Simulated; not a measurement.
Run, YSn$_{3}$

The input, for the program (plane waves, PAW):

```yaml
crystal:
  lattice:
    - [4.665295, 0.0, 0.0]
    - [0.0, 4.665295, 0.0]
    - [0.0, 0.0, 4.665295]
  atoms:
    - { symbol: Sn, position: [0.0, 0.5, 0.5] }
    - { symbol: Sn, position: [0.5, 0.0, 0.5] }
    - { symbol: Sn, position: [0.5, 0.5, 0.0] }
    - { symbol: "Y", position: [0.0, 0.0, 0.0] }
  symmetry: { tolerance: 0.0003 }
kpoints:
  mp_grid: { grid: [7, 7, 7], shift: [0, 0, 0] }
  band_path:
    path:
      - [0.0, 0.0, 0.0]
      - [0.0, 0.5, 0.0]
      - [0.5, 0.5, 0.0]
      - [0.0, 0.0, 0.0]
      - [0.5, 0.5, 0.5]
      - [0.0, 0.5, 0.0]
      - [0.5, 0.5, 0.5]
      - [0.5, 0.5, 0.0]
    npoints: 8
magnetization:
  spin_polarized: false
scf:
  occupations: { method: fermi_dirac }
  lower_state_search: "off"
  max_iter: 200
hamiltonian:
  pseudopotentials: { kind: paw }
  xc: pbe
basis:
  ecutwfc: 420
  fft_grid_basis: typed
output:
  forces: true
  stress: true
  eigenvalues: true
  bader: true
  populations: true
  elf: true
  write_potential: true
  volumetric_format: npy
  dos:
    e_range: [-12, 8]
    de: 0.05
    projected: { site_lists: { Sn: [Sn], "Y": ["Y"] } }
checkpoint:
  read: saved_state
```

The run starts from an earlier solution of this cell. 

Excerpt of what it printed:

```
SCF iter   1: F=—  Δρ=5.11e-4  dr2=2.40e-4
SCF iter   2: F=—  Δρ=3.33e-4  dr2=9.96e-5
SCF iter   3: F=—  Δρ=4.90e-5  dr2=3.35e-6
SCF iter   4: F=—  Δρ=1.55e-5  dr2=3.40e-7
SCF iter   5: F=-21923.0643 eV  Δρ=2.86e-6  dr2=1.92e-8
Free energy (F): -21923.0643 eV
Harris-Foulkes:  -21923.0643 eV  (|F-HF|=9.30e-9)
Internal energy: -21923.0071 eV  (E = F + TS)
E sigma→0 (E₀):  -21923.0357 eV
Entropy (-TS):   -0.0572 eV (-14.303 meV/atom)
Fermi energy:    12.3408 eV
--- Per-component energies (eV) ---
  E_band       = -282.4445
  E_kinetic    = 868.3838
  E_local      = -2893.9668  (includes V_loc(G=0)·N_el)
  E_nonlocal   = -47.3512
  E_hartree    = 1699.8949
  E_xc         = -1323.5744
  E_vxc        = -490.7280  (∫ρ·V_xc dr)
  E_paw        = -15233.9999  (= ΣΔE_a)
  E_vpaw       = -1118.5741  (= ΣTr[D̂ρ^β])
  E_aug_tail   = 0.0000  (compensation charges beyond the density's cutoff)
  E_ewald      = -4992.3935
  E_smearing   = -0.0572  (= −TS)
--- Stress (GPa, compression-positive) ---
        2.4241       0.0000       0.0000
        0.0000       2.4241       0.0000
        0.0000       0.0000       2.4241
  P = ⅓ Tr σ = 2.4241 GPa (24.241 kbar)
--- Bader charges: 4 sites ---
  site symbol  charge [e]  shift [e]
     0     Sn     -0.4768     0.0000
     1     Sn     -0.4768     0.0000
     2     Sn     -0.4768     0.0000
     3      Y      1.4305     0.0000
```

Total energies depend on the potentials used, so only differences within one code and one set of settings carry meaning.

Origin: a database entry at a rescaled volume.

The run behind this (4 atoms in its input) needed 18 s of wall time on one thread (processor not recorded). The program was a development build.
